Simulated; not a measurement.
Crystal: VSe2.

```xyz
3
Lattice="3.3550 0.0000 0.0000 -1.6775 2.9055 0.0000 0.0000 0.0000 6.1340" Properties=species:S:1:pos:R:3 pbc="T T T"
Se    1.6775    0.9685    4.6005
Se    0.0000    1.9370    1.5335
V     0.0000    0.0000    0.0000
```

Base run:

* Program: an electronic-structure code
* Functional: PBE
* Potentials or basis: built-in PAW
* Cutoff: 420 eV (not typed: the program's choice for these potentials)
* k mesh: 9 × 9 × 5
* Occupations: fermi-dirac, width 0.05 eV
* Spin: no spin polarisation

Its results: band gap on the k mesh none (metal or under the smearing width); pressure 2.1 GPa; largest force 0.349 eV/Å.

Q: The run is repeated on the same cell with these changes: spin from no spin polarisation to collinear spin, random start. What comes out?

A: Band gap on the k mesh none (metal or under the smearing width); pressure 2.9 GPa; net moment -0.68 μB per cell; site moments Se +0.04; V -0.66 μB; largest force 0.358 eV/Å.

Caveats: this functional lacks dispersion, which binds the layers, so the pressure and a relaxed spacing across them are unreliable.

Of two timed runs behind this (PBE single point; inputs of 3 atoms), the shorter took 1.9 s of wall time and the longer 6.6 s, on 2 threads of Arm Neoverse V2. The hosts were shared, and the program was a development build.
